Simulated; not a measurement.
## Zone-centre modes in Ta₂O₅

The calculation used an electronic-structure code, DFT PBE, scalar-relativistic, plane waves, PAW. The runs took a 420 eV cutoff, a Γ-centred 6×6×6 mesh and Gaussian smearing (0.05 eV). Spin–orbit coupling is left out, which can shift energies with elements as heavy as these. No spin polarisation.

Reference structure (relaxed at this level; it needn't be the usual structure):

```yaml
crystal:
  lattice:
    - [4.46573, -3.35622, -0.01463]
    - [4.46573, 3.35622, -0.01463]
    - [-4.10479, 0.00000, 4.34461]
  atoms:
    - { symbol: Ta, position: [0.20414, 0.23529, 0.31910] }
    - { symbol: Ta, position: [0.76471, 0.79586, 0.68090] }
    - { symbol: O, position: [0.48442, 0.01557, 0.50000] }
    - { symbol: O, position: [0.07615, 0.10730, 0.90874] }
    - { symbol: O, position: [0.48444, 0.51556, 0.50000] }
    - { symbol: O, position: [0.89270, 0.92385, 0.09126] }
    - { symbol: O, position: [0.98443, 0.51558, 0.50000] }
```

Harmonic modes by finite displacements of 0.02 Å, without the LO–TO term.

(1) At this geometry, is the structure stable against these modes?

(2) List the wavenumbers in cm⁻¹.

Answers

(1) Yes: no mode is imaginary beyond 10 cm⁻¹, and only the three translations lie near zero.

(2) 0, 0, 0, 100, 106, 144, 187, 199, 202, 248, 264, 288, 307, 374, 412, 507, 628, 646, 683, 733, 963.

Cost: 1 run of about 15 core-minutes, on Intel Xeon Processor @ 2.70GHz (shared hosts).